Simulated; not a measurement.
TiZn3: the effect of functional

Crystal: TiZn3.

```
CELL_PARAMETERS angstrom
3.88083 0.00000 0.00000
0.00000 3.88083 0.00000
0.00000 0.00000 3.88083
ATOMIC_POSITIONS crystal
Zn 0.50000 0.00000 0.50000
Zn 0.50000 0.50000 0.00000
Zn 0.00000 0.50000 0.50000
Ti 0.00000 0.00000 0.00000
```

The cell comes from a database or a generator and needn't be the stable form of this composition.

Alike in all runs:

```yaml
Program: an electronic-structure code
Task: band structure
Potentials_or_basis: built-in PAW
k_mesh: 5 × 5 × 5
Occupations: fermi-dirac, width 0.05 eV
Spin: no spin polarisation
```

Task: One run gave: pressure 8.8 GPa. Which functional did it use?
A. PBEsol
B. BLYP
C. LDA
D. r2SCAN
E. revPBE

Result: B.

```tsv
functional	cutoff	pressure (GPa)
LDA	420 eV (not typed: the program's choice for these potentials)	-6.4
PBEsol	420 eV (not typed: the program's choice for these potentials)	-2.1
RPBE	420 eV (not typed: the program's choice for these potentials)	7.0
revPBE	420 eV (not typed: the program's choice for these potentials)	6.0
BLYP	420 eV (not typed: the program's choice for these potentials)	8.8
r2SCAN	500 eV (not typed: the program's choice for these potentials)	-0.2
```

Caveats: the PAW data sets come from PBE, with cores solved anew for the run's functional, which leaves a small shift of forces and pressure.

Runs at the PBE level aren't shown here.

Wall-clock times with 4 atoms in the input: RPBE band structure, 3.5 s; PBEsol band structure, 3.5 s; BLYP band structure, 3.6 s; revPBE band structure, 5 s; LDA band structure, 5.1 s; r2SCAN band structure, 6.7 s. They ran on 2 threads of Arm Neoverse V1. The times give a sense of scale, and aren't a controlled comparison. The hosts were shared with other jobs. The program was a development build.
